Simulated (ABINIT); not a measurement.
# PrHg (Pm-3m) in ABINIT: further runs, part 2 of 4

ABINIT 10.8.3 (patched build). Earlier steps stand in the parts before.

## Step 3: Single point, PBEsol+U, collinear spin, ferromagnetic start (cell relaxed)

Contents of run.abi:

```
# Pseudopotentials
pp_dirpath "./"
pseudos "Hg.GGA_PBE-dft.xml, Pr.GGA_PBE-dft.xml"

# Structure
acell 7.2298065963 7.2298065963 7.2298065963
rprim
     1.0000000000     0.0000000000     0.0000000000
     0.0000000000     1.0000000000     0.0000000000
     0.0000000000     0.0000000000     1.0000000000
ntypat 2
znucl 80 59
natom 2
typat 1 2
xred
     0.0000000000     0.0000000000     0.0000000000
     0.5000000000     0.5000000000     0.5000000000
chkprim 0
chksymtnons 0
tolsym 1.0e-6

# Plane-wave basis
ecut 15.4
pawecutdg 30.8
pawxcdev 0

# k points
kptopt 1
ngkpt 5 5 5
nshiftk 1
shiftk 0.0 0.0 0.0

# Exchange and correlation
ixc -116133

# Bands and occupations
nband 24
occopt 3
tsmear 0.05 eV

# Spin
nsppol 2
spinat
     0.0000000000     0.0000000000     0.0000000000
     0.0000000000     0.0000000000     2.0000000000

# DFT+U
usepawu 2
lpawu -1 3
upawu 0.0 7.0 eV
jpawu 0.0 0.7 eV

# SCF cycle
nstep 100
tolvrs 1.0e-9

# Output
iomode 3
prtwf 0
prteig 0
prtebands 0
enunit 1
prtden 1
prtvha 1
prtvclmb 1
prtpot 1
```

Potentials or basis: unnamed-code PAW PBE default generated set, frozen core.

Run with:

```console
abinit run.abi > log 2>&1
```

run.abo:

```text
[... set-up lines left out ...]
 ETOT  1  -195.81442941543    -1.958E+02 8.664E+00 1.093E+02 3.289E+00 3.289E+00
 ETOT  2  -203.21918550329    -7.405E+00 1.725E-01 2.519E+02 2.972E+00 3.171E-01
 ETOT  3  -203.63000802094    -4.108E-01 4.053E-01 3.279E+02 4.596E+00 4.913E+00
 ETOT  4  -203.52561611693     1.044E-01 7.772E-02 2.566E+02 1.447E-01 4.768E+00
 ETOT  5  -203.51802884403     7.587E-03 1.005E-01 9.468E+01 9.118E-01 3.857E+00
 ETOT  6  -203.50642989503     1.160E-02 1.241E-01 7.989E+01 5.424E-02 3.911E+00
 ETOT  7  -203.37698210411     1.294E-01 5.164E-01 8.316E+00 8.436E-01 3.067E+00
 ETOT  8  -203.36024863634     1.673E-02 1.544E-01 1.858E+01 3.131E-01 3.380E+00
 ETOT  9  -203.36039332328    -1.447E-04 3.682E-01 1.861E+01 3.722E-04 3.381E+00
 ETOT 10  -203.40537037448    -4.498E-02 9.217E-02 5.579E+01 4.169E-01 3.798E+00
[... 22 lines left out ...]
 ETOT 33  -203.57305236880     2.397E-06 2.062E-02 8.881E-03 3.232E-02 2.817E+00
 ETOT 34  -203.57306132269    -8.954E-06 1.859E-02 4.458E-04 7.583E-03 2.824E+00
 ETOT 35  -203.57306525016    -3.927E-06 1.194E-02 9.984E-04 1.231E-03 2.826E+00
 ETOT 36  -203.57306383923     1.411E-06 7.873E-03 5.168E-05 2.524E-03 2.823E+00
 ETOT 37  -203.57306406125    -2.220E-07 1.560E-02 5.494E-06 1.725E-04 2.823E+00
 ETOT 38  -203.57306407274    -1.149E-08 1.871E-02 2.787E-06 1.603E-04 2.823E+00
 ETOT 39  -203.57306407520    -2.463E-09 1.261E-02 2.350E-07 1.078E-04 2.823E+00
 ETOT 40  -203.57306407592    -7.180E-10 1.768E-02 5.684E-08 3.916E-05 2.823E+00
 ETOT 41  -203.57306407604    -1.274E-10 1.134E-02 9.702E-09 1.579E-05 2.823E+00
 ETOT 42  -203.57306407606    -1.612E-11 8.922E-03 9.925E-10 1.061E-05 2.823E+00

 At SCF step   42       nres2   =  9.92E-10 < tolvrs=  1.00E-09 =>converged.

 Cartesian components of stress tensor (hartree/bohr^3)
  sigma(1 1)= -1.36123186E-04  sigma(3 2)=  0.00000000E+00
  sigma(2 2)= -1.36123186E-04  sigma(3 1)=  0.00000000E+00
  sigma(3 3)= -1.36123186E-04  sigma(2 1)=  0.00000000E+00

--- !ResultsGS
iteration_state: {dtset: 1, }
comment   : Summary of ground state results
lattice_vectors:
- [  7.2298066,   0.0000000,   0.0000000, ]
- [  0.0000000,   7.2298066,   0.0000000, ]
- [  0.0000000,   0.0000000,   7.2298066, ]
lattice_lengths: [   7.22981,    7.22981,    7.22981, ]
lattice_angles: [ 90.000,  90.000,  90.000, ] # degrees, (23, 13, 12)
lattice_volume:   3.7790274E+02
convergence: {deltae: -1.612E-11, res2:  9.925E-10, residm:  8.922E-03, diffor: null, }
etotal    :  -2.03573064E+02
entropy   :   0.00000000E+00
fermie    :   2.32897099E-01
cartesian_stress_tensor: # hartree/bohr^3
- [ -1.36123186E-04,   0.00000000E+00,   0.00000000E+00, ]
- [  0.00000000E+00,  -1.36123186E-04,   0.00000000E+00, ]
- [  0.00000000E+00,   0.00000000E+00,  -1.36123186E-04, ]
pressure_GPa:   4.0049E+00
xred      :
- [  0.0000E+00,   0.0000E+00,   0.0000E+00, Hg]
- [  5.0000E-01,   5.0000E-01,   5.0000E-01, Pr]
cartesian_forces: # hartree/bohr
- [ -0.00000000E+00,  -0.00000000E+00,  -0.00000000E+00, ]
- [ -0.00000000E+00,  -0.00000000E+00,  -0.00000000E+00, ]
force_length_stats: {min:   0.00000000E+00, max:   0.00000000E+00, mean:   0.00000000E+00, }
[... 77 lines left out ...]
 kpt#   1, nband= 24, wtk=  0.00800, kpt=  0.0000  0.0000  0.0000 (reduced coord)
-109.24766  -57.61355  -57.61355  -57.61355  -26.60721   -8.98495   -8.98495   -8.98495
  -1.43250   -1.43250   -0.98542   -0.98542   -0.98542   -0.82741    7.22268    7.22268
   9.89942    9.89942    9.89942   11.24610   11.77208   11.77208   11.77208   12.04654
 prteigrs : prtvol=0 or 1, do not print more k-points.

--- !EnergyTerms
iteration_state     : {dtset: 1, }
comment             : Components of total free energy in Hartree
kinetic             :  3.42407851074459E+01
hartree             :  5.31777383070123E+01
xc                  : -1.58571615918987E+01
Ewald energy        : -1.40489855653863E+02
psp_core            :  9.09340827546092E+00
local_psp           : -1.35191052265069E+02
PAW spherical_terms : -8.54642753648335E+00
internal            : -2.03572565357395E+02
'-kT*entropy'       : -4.98044770190092E-04
total_energy        : -2.03573063402165E+02
total_energy_eV     : -5.53950525751389E+03
...

--- !EnergyTermsDC
iteration_state     : {dtset: 1, }
comment             : '"Double-counting" decomposition of free energy'
band_energy         : -2.41653345045445E+01
Ewald energy        : -1.40489855653863E+02
psp_core            :  9.09340827546092E+00
xc_dc               : -5.08592179700372E+01
PAW spherical_terms :  2.84843382169314E+00
internal            : -2.03572566031291E+02
'-kT*entropy'       : -4.98044770190092E-04
total_energy_dc     : -2.03573064076061E+02
total_energy_dc_eV  : -5.53950527585153E+03
...

--- !EnergyTermsWithPAWCore
iteration_state     : {dtset: 1, }
comment             : 'Components of total free energy, including PAW core contributions'
Total energy        : -2.61678404896395E+04
Total energy DC     : -2.61678404903134E+04
Total energy (eV)   : -7.12063214786801E+05
Total energy DC (eV): -7.12063214805138E+05
...

 Cartesian components of stress tensor (hartree/bohr^3)
  sigma(1 1)= -1.36123186E-04  sigma(3 2)=  0.00000000E+00
  sigma(2 2)= -1.36123186E-04  sigma(3 1)=  0.00000000E+00
  sigma(3 3)= -1.36123186E-04  sigma(2 1)=  0.00000000E+00

-Cartesian components of stress tensor (GPa)         [Pressure=  4.0049E+00 GPa]
- sigma(1 1)= -4.00488241E+00  sigma(3 2)=  0.00000000E+00
- sigma(2 2)= -4.00488241E+00  sigma(3 1)=  0.00000000E+00
- sigma(3 3)= -4.00488241E+00  sigma(2 1)=  0.00000000E+00

== END DATASET(S) ==============================================================
================================================================================

 -outvars: echo values of variables after computation  --------
            acell      7.2298065963E+00  7.2298065963E+00  7.2298065963E+00 Bohr
           etotal     -2.0357306408E+02
            fcart     -0.0000000000E+00 -0.0000000000E+00 -0.0000000000E+00
                      -0.0000000000E+00 -0.0000000000E+00 -0.0000000000E+00
           strten     -1.3612318634E-04 -1.3612318634E-04 -1.3612318634E-04
                       0.0000000000E+00  0.0000000000E+00  0.0000000000E+00
           xangst      0.0000000000E+00  0.0000000000E+00  0.0000000000E+00
                       1.9129244437E+00  1.9129244437E+00  1.9129244437E+00
             xred      0.0000000000E+00  0.0000000000E+00  0.0000000000E+00
                       5.0000000000E-01  5.0000000000E-01  5.0000000000E-01
 Calculation completed.
```

It took 5.4 min on 1 thread of Arm Neoverse V1, shared host; peak memory 0.39 GiB.

Results:

| Item | Value |
| --- | --- |
| Free energy | -5539.5053 eV |
| Pressure | 4.0 GPa |
| Band gap on the k mesh | none (metal or under the smearing width) |
| Net moment | 2.92 μB per cell |
| Site moments | Hg -0.01; Pr +2.82 μB |
| Valence electrons inside the program's atomic spheres | Hg 18.68; Pr 10.66 |

Levels at points of the mesh, in eV from the Fermi level:
Spin up:
```csv
k point,band 16,band 17,band 18,band 19,band 20,band 21
"(0.00, 0.00, 0.00)",-0.73,-0.73,0.57,0.57,4.11,4.11
```
Spin down:
```tsv
k point	band 12	band 13	band 14	band 15	band 16	band 17	band 18	band 19
(0.00, 0.00, 0.00)	-7.32	-7.32	-7.16	0.89	0.89	3.56	3.56	3.56
```

Eigenvalues of the final occupation matrices:
```csv
site,spin,trace,eigenvalues
atom 2,1,2.81,0.00 0.00 0.00 0.00 0.93 0.93 0.93
atom 2,2,0.01,0.00 0.00 0.00 0.00 0.00 0.00 0.00
```

Caveat: Libxc's GGAs can fail where the two spin gradients oppose each other; the magnetic or orbital state may not be the lowest; the PAW data sets were made with another functional, which shifts forces and pressure a little. Spin-orbit coupling is left out, which matters for the levels of Hg, Pr.

## Step 4: Relaxation of cell and atoms, LDA+U, collinear spin, ferromagnetic start

Contents of run.abi:

```
# Pseudopotentials
pp_dirpath "./"
pseudos "Hg.LDA_PW-JTH.xml, Pr.LDA_PW-JTH.xml"

# Structure
acell 3*1.0 Angstrom
rprim
     3.7990000000     0.0000000000     0.0000000000
     0.0000000000     3.7990000000     0.0000000000
     0.0000000000     0.0000000000     3.7990000000
ntypat 2
znucl 80 59
natom 2
typat 1 2
chkprim 0
chksymtnons 0
tolsym 1.0e-6
xred
            0.0            0.0            0.0
            1/2            1/2            1/2

# Plane-wave basis
ecut 20.0
pawecutdg 40.0
ecutsm 0.5

# k points
kptopt 1
ngkpt 5 5 5
nshiftk 1
shiftk 0.0 0.0 0.0

# Exchange and correlation
ixc 7

# Bands and occupations
nband 20
occopt 3
tsmear 0.05 eV

# Spin
nsppol 2
spinat
     0.0000000000     0.0000000000     0.0000000000
     0.0000000000     0.0000000000     2.0000000000

# DFT+U
usepawu 4
lpawu -1 3
upawu 0.0 8.0 eV
jpawu 0.0 0.7 eV

# SCF cycle
nstep 80
tolvrs 1.0e-10

# Output
iomode 3
prteig 0
prtebands 0
prtwf 0
prtden 0

# Relaxation
ionmov 2
optcell 2
ntime 50
tolmxf 2.0e-5
dilatmx 1.08
```

Potentials or basis: JTH PAW LDA v2.0.

Run with:

```console
abinit run.abi > log 2>&1
```

Wall time 2.5 min (1 thread of Intel Xeon 6975P-C (Granite Rapids), shared host); peak memory 0.16 GiB.

The run converged. Its results:

```
Free energy                            : -2458.2656 eV
Relaxed volume                         : 25.67 Å³/atom
Relaxed cell                           : a = 3.717 Å, b = 3.717 Å, c = 3.717 Å, α = 90.00°, β = 90.00°, γ = 90.00°
Space group after relaxing (to 0.05 Å) : Pm-3m (No. 221)
Energy gained by relaxing              : 23.1 meV/atom
Ionic steps                            : 5
Pressure after relaxing                : 0.0 GPa
Band gap on the k mesh                 : none (metal or under the smearing width)
Net moment                             : 1.94 μB per cell
Site moments                           : Hg -0.00; Pr +1.89 μB
```

The path:
| step | energy change (eV) | largest force (eV/Å) | pressure (GPa) | volume (Å³) |
| --- | --- | --- | --- | --- |
| 1 | 0.0000 | 0.0000 | -3.96 | 54.83 |
| 2 | -0.0151 | 0.0000 | -3.34 | 54.17 |
| 3 | -0.0455 | 0.0000 | 0.53 | 50.97 |
| 4 | -0.0462 | 0.0000 | -0.05 | 51.38 |
| 5 | -0.0462 | 0.0000 | 0.00 | 51.34 |

Final structure:
```
CELL_PARAMETERS angstrom
3.71674 0.00000 0.00000
0.00000 3.71674 0.00000
0.00000 0.00000 3.71674
ATOMIC_POSITIONS crystal
Hg 0.00000 0.00000 0.00000
Pr 0.50000 0.50000 0.50000
```

Caveat: the magnetic or orbital state may not be the lowest.

[end of part 2 of 4]
